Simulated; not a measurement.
**Where the states of Te lie**

```xyz
3
Lattice="3.8203 -2.1482 0.0000 3.8203 2.1482 0.0000 -0.0943 0.0000 5.9761" Properties=species:S:1:pos:R:3 pbc="T T T"
Te    5.2139    0.0000    3.9513
Te    2.3324    0.0000    2.0248
Te    0.0000    0.0000    0.0000
```

Structure from Materials Project entry mp-570459 (possibly hypothetical), not relaxed further.

Spin–orbit coupling is left out, though it moves levels of the heavy atoms by tenths of an eV or more.

Computed with DFT, r2SCAN, all-electron LAPW, scalar-relativistic.

Numerical set-up: a Γ-centred 10×10×6 k mesh, Fermi–Dirac smearing of 0.08 eV, basis error target 1 meV/atom, no spin polarisation.

States per eV and cell, averaged over 0.6 eV, from -5.8 to 3.6 eV, with energies (bin centres) from the Fermi level; empty bins are left out. 

| E (eV) | total |
| --- | --- |
| -5.6 | 1.25 |
| -5.0 | 2.44 |
| -4.4 | 2.36 |
| -3.8 | 2.70 |
| -3.2 | 1.93 |
| -2.6 | 1.92 |
| -2.0 | 2.17 |
| -1.4 | 2.27 |
| -0.8 | 2.16 |
| -0.2 | 0.60 |
| 0.4 | 1.53 |
| 1.0 | 2.39 |
| 1.6 | 2.45 |
| 2.2 | 1.98 |
| 2.8 | 1.31 |
| 3.4 | 0.86 |

The run behind this (3 atoms in its input) took 93 s of wall time on one thread (processor not recorded). The program was a development build.
